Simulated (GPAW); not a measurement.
Here is a GPAW 26.7.0 calculation.

run.py

```python
from ase.calculators.mixing import SumCalculator
from ase.eos import EquationOfState
from ase.io import Trajectory, read
from ase.units import GPa
from dftd3.ase import DFTD3
from gpaw import GPAW, PW

atoms = read('GaSb.cif')

traj = Trajectory('eos.traj', 'w')
volumes, energies = [], []
for x in [0.94, 0.96, 0.98, 1.0, 1.02, 1.04, 1.06]:
    a = atoms.copy()
    a.set_cell(atoms.cell * x**(1 / 3), scale_atoms=True)
    calc = GPAW(mode=PW(600),
                xc='RPBE',
                kpts={'size': (6, 6, 6), 'gamma': True},
                occupations={'name': 'fermi-dirac', 'width': 0.05},
                nbands=18,
                convergence={'density': 1e-05, 'energy': 1e-05},
                maxiter=150,
                txt=f'eos-{x:.2f}.txt')
    a.calc = SumCalculator([calc, DFTD3(method='rpbe', damping='d3bj')])
    energies.append(a.get_potential_energy())
    volumes.append(a.get_volume())
    p = -a.get_stress()[:3].mean() / GPa
    calc.write(f'eos-{x:.2f}.gpw')
    traj.write(a)
    print(f'{x:.2f} {volumes[-1]:10.4f} A^3 {energies[-1]:14.6f} eV {p:9.3f} GPa', flush=True)

v0, e0, B = EquationOfState(volumes, energies, eos='birchmurnaghan').fit()
print(f'V0 = {v0:.4f} A^3, E0 = {e0:.6f} eV, B0 = {B / GPa:.2f} GPa')
```

The input GaSb.cif:

```cif
data_GaSb
_cell_length_a 4.32607929
_cell_length_b 4.32607929
_cell_length_c 4.32607929
_cell_angle_alpha 60.00000000
_cell_angle_beta 60.00000000
_cell_angle_gamma 60.00000000
_space_group_name_H-M_alt 'P1'
_space_group_name_Hall 'P 1'
_space_group_IT_number 1
loop_
_space_group_symop_operation_xyz
'x,y,z'
loop_
_atom_site_label
_atom_site_type_symbol
_atom_site_symmetry_multiplicity
_atom_site_Wyckoff_symbol
_atom_site_fract_x
_atom_site_fract_y
_atom_site_fract_z
_atom_site_occupancy
Sb1 Sb 1 a 0.7500000000 0.7500000000 0.7500000000 1
Ga1 Ga 1 a 0.0000000000 0.0000000000 0.0000000000 1
```

Potentials or basis: the program's PAW data sets (release 1.2.1) made for this functional, pw.

Run with:

```console
$ OMP_NUM_THREADS=1 python run.py
```

Task: Estimate the bulk modulus.

Result: 70 GPa (rough).

Task: Estimate the equilibrium volume.

Result: 25.80 Å³/atom (rough: see the caveat).

Energy against volume, from the lowest point:
```tsv
volume (Å³/atom)	energy (meV/atom)
26.907	0.00
27.480	11.39
28.052	26.49
28.625	44.81
29.197	65.86
29.770	89.24
30.342	114.80
```

Caveat: the minimum lies near or beyond the end of the volumes run. Spin-orbit coupling is left out, which matters for the levels of Sb.

The RPBE+D3(BJ) equation of state behind this (2 atoms in its input) took 56 s of wall time on one thread of Arm Neoverse V2. The host was shared with other jobs.
